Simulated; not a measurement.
## Settings compared: MnSe

The input file (plane waves):

```yaml
crystal:
  lattice:
    - [0.0, 2.68599892, 2.68599892]
    - [2.68599892, 0.0, 2.68599892]
    - [2.68599892, 2.68599892, 0.0]
  atoms:
    - { symbol: Mn, position: [0.0, 0.0, 0.0] }
    - { symbol: Se, position: [0.5, 0.5, 0.5] }
  symmetry: { tolerance: 0.0003 }
kpoints:
  mp_grid: { grid: [6, 6, 6], shift: [0, 0, 0] }
magnetization:
  spin_polarized: false
scf:
  occupations: { method: fermi_dirac, width: 0.011 }
hamiltonian:
  pseudopotentials: { kind: paw }
  xc: r2scan
basis:
  ecutwfc: 500
output:
  forces: true
  stress: true
  eigenvalues: true
```

Launch command:

```bash
dft run input.yaml --threads 1 --pin off --max-ram 2560MiB --backend cpu --events-out ev --progress --plain --runs-dir out
```

Origin of the cell: a database entry, scaled a little.

Output of this run (shortened):

```
Pseudopotentials: kind: paw
Pseudopotential: Mn, paw, valence charge 15, recommended cutoff 500 eV (meta_gga), Mn.paw
Pseudopotential: Se, paw, valence charge 16, recommended cutoff 500 eV (meta_gga), Se.paw
Functional definition: r2SCAN
  exchange = r2scan_x(k0 = k0, k1 = k1, a1 = a1)
  correlation = r2scan_c
Crystal: 2 atoms, lattice volume = 38.757 Å³
Basis set: ecut = 500 eV, 941 PW (Γ), exchange–correlation on 120×120×120 points (64 copies of the dense FFT grid, shifted against one another)
Bands: 20, of which v1, the nominal top of the filled ones, is band 16 counted from 1 (15 counted from 0)
Symmetry: 48 space group operations
Space group: Fm-3m (ITA 225), of the structure as read, at distance tolerance 1.0e-3 Å
[… 7 lines left out …]
Initial density: superposition of atomic densities (neutral atoms: chi_scale 0, normalization atom), corrected by the library's trained network
Functional: x = r2scan, c = r2scan; τ floored in thin density (d = 2e-4 eV/Å³)
SCF iter   1: F=—  HF=-9380.209479 eV  Δρ=2.69e-2  dr2=6.86e-2  dr2_τ=5.02e-2
SCF iter   2: F=—  HF=-9380.338579 eV  Δρ=2.13e-2  dr2=4.15e-2  dr2_τ=1.39e-3
SCF iter   3: F=—  HF=-9380.370604 eV  Δρ=1.55e-2  dr2=3.95e-2  dr2_τ=6.23e-4
SCF iter   4: F=—  HF=-9380.388258 eV  Δρ=4.01e-3  dr2=5.14e-3  dr2_τ=3.51e-5
SCF iter   5: F=—  HF=-9380.387826 eV  Δρ=1.52e-3  dr2=6.95e-4  dr2_τ=5.73e-6
SCF iter   6: F=—  HF=-9380.387763 eV  Δρ=4.49e-4  dr2=2.92e-5  dr2_τ=1.95e-6
SCF iter   7: F=—  HF=-9380.387770 eV  Δρ=3.42e-4  dr2=1.11e-5  dr2_τ=7.27e-7
SCF iter   8: F=—  HF=-9380.387782 eV  Δρ=9.27e-5  dr2=7.15e-7  dr2_τ=2.38e-7
SCF iter   9: F=—  HF=-9380.387783 eV  Δρ=3.44e-5  dr2=1.95e-7  dr2_τ=3.06e-9
SCF iter  10: F=-9380.387784 eV  HF=-9380.387784 eV  Δρ=2.43e-6  dr2=1.78e-9  dr2_τ=4.56e-10
SCF 1 converged in 10 iterations: F = -9380.387784 eV  dr2 = 1.78e-9
SCF converged after 10 iterations
Free energy (F): -9380.387784 eV
Harris-Foulkes:  -9380.387784 eV  (|F-HF|=9.62e-10)
Internal energy: -9380.380342 eV  (E = F + TS)
E sigma→0 (E₀):  -9380.384063 eV
Entropy (-TS):   -0.007442 eV (-3.721 meV/atom)
Fermi energy:    10.830326 eV
--- Per-component energies (eV) ---
  E_band       = -662.328118
  E_kinetic    = 421.923582
  E_local      = -4330.444970  (includes V_loc(G=0)·N_el)
  E_nonlocal   = -345.006394
  E_hartree    = 1976.866068
  E_xc         = -204.615309
  E_vxc        = -261.619697  (∫ρ·V_xc dr)
  E_paw        = -3240.328665  (= ΣΔE_a)
  E_vpaw       = -116.404432  (= ΣTr[D̂ρ^β])
  E_aug_tail   = -0.000211  (compensation charges beyond the density's cutoff)
  E_vtau       = 15.490177  (kinetic-family band-sum trace: ∫τ·v_τ [+ j·A + Jᵃ·Aᵃ] dr)
  E_ewald      = -3656.726628
  E_core_change = -2.047813  (= ΣΔE_core)
  E_smearing   = -0.007442  (= −TS)
  Σ components = -9380.387784   (vs F -9380.387784, Δ=0.00e0)
--- Forces (eV/Å), atoms counted from 1 ---
  atom   1  Mn    -0.000000     0.000000     0.000000
  atom   2  Se     0.000000    -0.000000    -0.000000
  max |Σ_I F_I| component: 0.0 eV/Å
--- Stress (GPa, compression-positive) ---
      -15.951346       0.000000       0.000000
        0.000000     -15.951346       0.000000
        0.000000       0.000000     -15.951346
  P = ⅓ Tr σ = -15.9513 GPa (-159.513 kbar)
```

The same input was run again with these changes:

1. `hamiltonian.hubbard` default → { sites: [{ species: Mn, l: d, u_eff: 1.0 }], double_counting: amf }
2. `hamiltonian.dispersion` default → d4; `scf.convergence.dr2_threshold` default → 1.0e-05
3. `scf.mixing.preconditioner` default → none
4. `basis.ecutwfc` 500 → "30 meV"; `scf.max_iter` default → 80

```tsv
run	end	SCF iterations	P (GPa)	max force component (eV/Å)	gap on mesh (eV)	moment (μB)	ΔE(σ→0) (meV/atom)
base	converged	10	-15.95	0.000	–	–	0
1	converged	12	-14.00	0.000	–	–	–
2	converged	8	-17.08	0.000	–	–	–
3	converged	9	-15.95	0.000	–	–	0.00
4	input refused	0	–	–	–	–	–
```

Energies are compared only where functional, datasets, charge and starting cell are the same.

Not properties of the system: run 2 (too coarse or loose: `scf.convergence.dr2_threshold` = 1.0e-05).

Caveats of the base run: no spin polarisation, so a magnetic state may lie lower; the k mesh is coarse if the cell is a metal.

Run 2: the SCF threshold is loose for forces.

Time of the base run: 2.7 s of wall time on 1 CPU thread(s) of a shared host, from the program's own first density.
